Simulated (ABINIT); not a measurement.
Runs of ABINIT 10.8.3 (patched build) on MoW. It takes space group Cmmm (No. 65, orthorhombic). The conventional cell has a = 3.159 Å, b = 4.469 Å, c = 4.487 Å, α = 90.00°, β = 90.00°, γ = 90.00°. W (site symmetry mmm) is surrounded by 4 W at 2.74 Å and 4 Mo at 2.74 Å. Mo (site symmetry mmm) is surrounded by 4 Mo at 2.74 Å and 4 W at 2.74 Å. The cell comes from a database or a generator and needn't be the stable form of this composition.

```tsv
task	cell	k mesh	cutoff (eV)	smearing	cutoff smearing ecutsm (Ha)	bands in the sums	broadening (eV)	scissor shift (eV)	tensor components	gap on the mesh (eV)	pressure (GPa)
optical spectrum	cell relaxed at zero pressure by an earlier run	16 × 16 × 10	1088	fermi-dirac 0.2 eV	0.5	26	0.15	0	11 × 22 × 33	none	0.0
phonons	as given	12 × 12 × 8	952	fermi-dirac 0.2 eV	-	-	-	-	-	none	-11.6
single point	cell relaxed	8 × 8 × 4	1088	fermi-dirac 0.05 eV	-	-	-	-	-	none	-0.1
single point	as given	8 × 8 × 4	952	fermi-dirac 0.05 eV	-	-	-	-	-	none	(a)
relaxation of cell and atoms	relaxed	8 × 8 × 4	1088	fermi-dirac 0.05 eV	0.5	-	-	-	-	none	0.0
```

Alike in all rows: level LDA; potentials or basis PseudoDojo NC SR LDA v0.4.1 standard; no spin polarisation.

Task: Fill in the values left out.

Result: (a) -11.5.

Caveats: the intraband (Drude) term is left out (some runs); spectra need much finer meshes, so this one isn't converged (some runs); independent-particle spectra lack excitons (some runs); the cell is more than 3 GPa from zero pressure, which shifts response properties (some runs).

A k mesh can miss the band edges, and the runs leave out spin-orbit coupling on Mo, W.

A gap of «none» marks a metal or a gap under the smearing width.

Timing: 5 timed runs behind this took 15 s to 5.6 min of wall time each (median 2.7 min), on 4 MPI ranks of AMD EPYC 9R45 (Zen 5) or Intel Xeon 6975P-C (Granite Rapids). Of these: LDA single point (2 runs, 2 atoms), 15 to 17 s each; LDA cell relaxation (2 atoms), 2.7 min; LDA phonon run, 5.6 min. The times give a sense of scale, and aren't a controlled comparison. The hosts were shared, so the times are rough.
